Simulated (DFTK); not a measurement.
# YN (Fm-3m) in DFTK: notebook

Aim: see how the results for YN move with the level of theory and the settings. Levels: PBE, PBEsol. Tasks: single point.

Program: DFTK 0.8.2. These are calculated values, not measurements. Logs are shortened: lines on timing, memory, paths and dates and some standing lists are left out, and cuts for length are marked.

### Step 1. The crystal as given

It takes space group Fm-3m (No. 225, cubic). Conventional cell: a = 4.877 Å, b = 4.877 Å, c = 4.877 Å, α = 90.00°, β = 90.00°, γ = 90.00°. Around Y (site symmetry m-3m) lie 6 N at 2.44 Å. N (site symmetry m-3m) has 6 Y at 2.44 Å as nearest neighbours.

### Step 2. Single point, PBE (atoms moved at random, drawn with an rms of 0.05 Å)

run.jl reads:

```julia
using DFTK
using PseudoPotentialData
using Unitful, UnitfulAtomic
using LinearAlgebra, Printf
include("save.jl")
disable_threading()

# lattice vectors are the columns
lattice = austrip(1u"Å") * [           0.0         2.4385         2.4385;
                   2.4385            0.0         2.4385;
                   2.4385         2.4385            0.0]
symbols   = [:Y, :N]
positions = [[0.011927, -0.017781, 0.017732],
             [0.490274, 0.505099, 0.508267]]
pseudopotentials = PseudoFamily("dojo.nc.sr.pbe.v0_4_1.standard.upf")
elements = Dict(s => ElementPsp(s, pseudopotentials) for s in unique(symbols))
atoms    = [elements[s] for s in symbols]

build_model(lattice, positions; symmetries=true) =
    model_DFT(lattice, atoms, positions;
              functionals=PBE(),
              temperature=austrip(0.05u"eV"),
              smearing=Smearing.FermiDirac(),
              symmetries)
Ecut  = 42.0  # hartree
kgrid = [9, 9, 9]
tol   = 1e-6
to_GPa = ustrip(uconvert(u"GPa", 1u"hartree/bohr^3"))

model = build_model(lattice, positions)
basis = PlaneWaveBasis(model; Ecut, kgrid)
display(basis)
scfres = self_consistent_field(basis;
                               tol,
                               nbandsalg=AdaptiveBands(model; n_bands_converge=13))
display(scfres.energies)
@printf "Fermi level: %.6f eV\n" ustrip(auconvert(u"eV", something(scfres.εF, NaN)))
forces = compute_forces_cart(scfres)
println("Forces (eV/Å)")
for (s, f) in zip(symbols, forces)
    @printf "%-3s %12.6f %12.6f %12.6f\n" s ustrip.(auconvert.(u"eV/Å", f))...
end
stress = compute_stresses_cart(scfres)
println("Stress (GPa)")
display(round.(stress * to_GPa; digits=4))
println("Levels at the first k-point (eV): ", round.(ustrip.(auconvert.(u"eV", scfres.eigenvalues[1][1:scfres.n_bands_converge])); digits=4))
save_scf!(scfres; forces, stress)
```

Potentials or basis: dojo.nc.sr.pbe.v0_4_1.standard.upf (PBE).

Launch:

```console
> julia --threads=1 run.jl  # save.jl only writes the numbers to a file and isn't shown; printed stress counts tension as positive; times include loading and compiling
```

Standard output:

```text
PlaneWaveBasis discretization:

    Ecut                 : 42.0 Ha
    fft_size             : (45, 45, 45), 91125 total points
    kgrid                : MonkhorstPack([9, 9, 9])
    num.   red. kpoints  : 729
    num. irred. kpoints  : 729

    Discretized Model(gga_x_pbe+gga_c_pbe, 3D):
        lattice (in Bohr)    : [0         , 4.6081    , 4.6081    ]
                               [4.6081    , 0         , 4.6081    ]
                               [4.6081    , 4.6081    , 0         ]
        unit cell volume     : 195.7 Bohr³

        atoms                : NY
        pseudopot. family    : PseudoFamily("dojo.nc.sr.pbe.v0_4_1.standard.upf")

        num. electrons       : 16
        spin polarization    : none
        temperature          : 0.0018375 Ha
        smearing             : DFTK.Smearing.FermiDirac()

        terms                : Kinetic()
                               AtomicLocal()
                               AtomicNonlocal()
                               Ewald(nothing)
                               PspCorrection()
                               Hartree()
                               Xc(gga_x_pbe, gga_c_pbe)
                               Entropy()
n     Energy            log10(ΔE)   log10(Δρ)   Diag   Δtime
---   ---------------   ---------   ---------   ----   ------
  1   -51.10396687944                   -0.52    3.9     100s
  2   -51.29747513277       -0.71       -1.55    2.3    78.6s
  3   -51.29825544840       -3.11       -1.87    2.1    69.4s
  4   -51.29834547493       -4.05       -2.46    1.7    65.7s
  5   -51.29834941142       -5.40       -2.76    2.0    69.9s
  6   -51.29834985180       -6.36       -3.37    1.6    64.2s
  7   -51.29835003833       -6.73       -4.10    2.1    74.9s
  8   -51.29835004252       -8.38       -4.53    2.4    74.4s
  9   -51.29835004365       -8.95       -5.47    2.0    69.5s
 10   -51.29835004367      -10.74       -5.66    3.1    88.9s
 11   -51.29835004367      -11.45       -6.35    1.1    57.7s
Energy breakdown (in Ha):
    Kinetic             18.5974676
    AtomicLocal         -27.5858900
    AtomicNonlocal      3.3704609
    Ewald               -42.8048300
    PspCorrection       1.9388831
    Hartree             6.2801963
    Xc                  -11.0946344
    Entropy             -0.0000037

    total               -51.298350043673
Fermi level: 9.124383 eV
Forces (eV/Å)
Y       0.053597    -0.155185     0.004652
N      -0.053606     0.155207    -0.004653
Stress (GPa)
3×3 StaticArraysCore.SMatrix{3, 3, Float64, 9} with indices SOneTo(3)×SOneTo(3):
 -2.8709  -0.0772   0.0035
 -0.0772  -3.8851  -0.0072
  0.0035  -0.0072  -2.6305
Levels at the first k-point (eV): [-31.7853, -11.4358, -11.4336, -11.433, -3.9035, 8.9317, 8.9363, 8.9482, 12.1534, 12.2191, 12.223, 13.2231, 14.171]
```

Wall time 24 min (1 thread of Intel Xeon Platinum 8488C (Sapphire Rapids), shared host); peak memory 6 GiB.

Results:

```
Free energy            : -1395.8992 eV
Pressure               : 3.1 GPa
Largest force          : 0.164 eV/Å
Band gap on the k mesh : 0.34 eV, indirect (least direct gap 0.70 eV)
```

Forces in eV/Å, atoms in the order of the input:
```
Y    0.054 -0.155  0.005
N   -0.054  0.155 -0.005
```

Stress tensor (GPa, compression positive):
```
2.87 0.08 0.00
0.08 3.89 0.01
0.00 0.01 2.63
```

Caveat: an odd mesh through Γ misses points on the zone boundary, where band edges often lie.

### Step 3. Single point, PBEsol

Edit run.jl of step 2 so:

```diff
@@ -12,5 +12,5 @@
 symbols   = [:Y, :N]
-positions = [[0.011927, -0.017781, 0.017732],
-             [0.490274, 0.505099, 0.508267]]
-pseudopotentials = PseudoFamily("dojo.nc.sr.pbe.v0_4_1.standard.upf")
+positions = [[0.0, 0.0, 0.0],
+             [0.5, 0.5, 0.5]]
+pseudopotentials = PseudoFamily("dojo.nc.sr.pbesol.v0_4_1.standard.upf")
 elements = Dict(s => ElementPsp(s, pseudopotentials) for s in unique(symbols))
@@ -20,3 +20,3 @@
     model_DFT(lattice, atoms, positions;
-              functionals=PBE(),
+              functionals=PBEsol(),
               temperature=austrip(0.05u"eV"),
```

Potentials or basis: dojo.nc.sr.pbesol.v0_4_1.standard.upf (PBEsol).

Launch:

```console
> julia --threads=1 run.jl  # save.jl only writes the numbers to a file and isn't shown; printed stress counts tension as positive; times include loading and compiling
```

Wall time 2.8 min (1 thread of Intel Xeon Platinum 8259CL at 2.50GHz (Skylake/Cascade Lake), shared host); peak memory 1.6 GiB.

It converged, with:

* Free energy: -1394.6937 eV
* Pressure: -2.1 GPa
* Band gap on the k mesh: 0.16 eV, indirect (least direct gap 0.57 eV)

Levels at points of the mesh, in eV from the valence-band top:
```
           k point  band 5  band 6  band 7  band 8  band 9  band 10  band 11  band 12
(0.00, 0.00, 0.00)  -12.85    0.00    0.00    0.00    3.11     3.11     3.11     4.15
```

Caveat: an odd mesh through Γ misses points on the zone boundary, where band edges often lie.

### Step 4. Single point, PBEsol (atoms moved at random, drawn with an rms of 0.05 Å)

Edit run.jl of step 3 so:

```diff
@@ -12,4 +12,4 @@
 symbols   = [:Y, :N]
-positions = [[0.0, 0.0, 0.0],
-             [0.5, 0.5, 0.5]]
+positions = [[0.011927, -0.017781, 0.017732],
+             [0.490274, 0.505099, 0.508267]]
 pseudopotentials = PseudoFamily("dojo.nc.sr.pbesol.v0_4_1.standard.upf")
```

Launch:

```console
> julia --threads=1 run.jl  # save.jl only writes the numbers to a file and isn't shown; printed stress counts tension as positive; times include loading and compiling
```

It took 24 min on 1 thread of Intel Xeon Platinum 8488C (Sapphire Rapids), shared host; peak memory 6.3 GiB.

Results (log left out):

| Item | Value |
| --- | --- |
| Free energy | -1394.6887 eV |
| Pressure | -1.9 GPa |
| Largest force | 0.148 eV/Å |
| Band gap on the k mesh | 0.26 eV, indirect (least direct gap 0.63 eV) |

Forces in eV/Å, atoms in the order of the input:
```
Y    0.047 -0.141  0.004
N   -0.047  0.141 -0.004
```

Stress tensor (GPa, compression positive):
```
-2.15  0.07  0.00
 0.07 -1.13  0.01
 0.00  0.01 -2.39
```

Levels at points of the mesh, in eV from the valence-band top:
```tsv
k point	band 5	band 6	band 7	band 8	band 9	band 10	band 11	band 12
(0.00, 0.00, 0.00)	-12.81	-0.02	-0.01	0.00	3.16	3.22	3.23	4.19
```

Caveat: an odd mesh through Γ misses points on the zone boundary, where band edges often lie.

### Step 5. The runs side by side

| level | potentials or basis | cell | gap on the mesh (eV) | pressure (GPa) | largest force (eV/Å) |
| --- | --- | --- | --- | --- | --- |
| PBE | dojo.nc.sr.pbe.v0_4_1.standard.upf (PBE) | atoms moved at random, drawn with an rms of 0.05 Å | 0.34 | 3.1 | 0.16 |
| PBEsol | dojo.nc.sr.pbesol.v0_4_1.standard.upf (PBEsol) | as given | 0.16 | -2.1 | - |
| PBEsol | dojo.nc.sr.pbesol.v0_4_1.standard.upf (PBEsol) | atoms moved at random, drawn with an rms of 0.05 Å | 0.26 | -1.9 | 0.15 |

Alike in all rows: task single point; no spin polarisation; k mesh 9 × 9 × 9; cutoff (eV) 1143; smearing fermi-dirac 0.05 eV.

Caveats: an odd mesh through Γ misses points on the zone boundary, where band edges often lie.

Absolute energies hang on the potentials; compare differences alone.
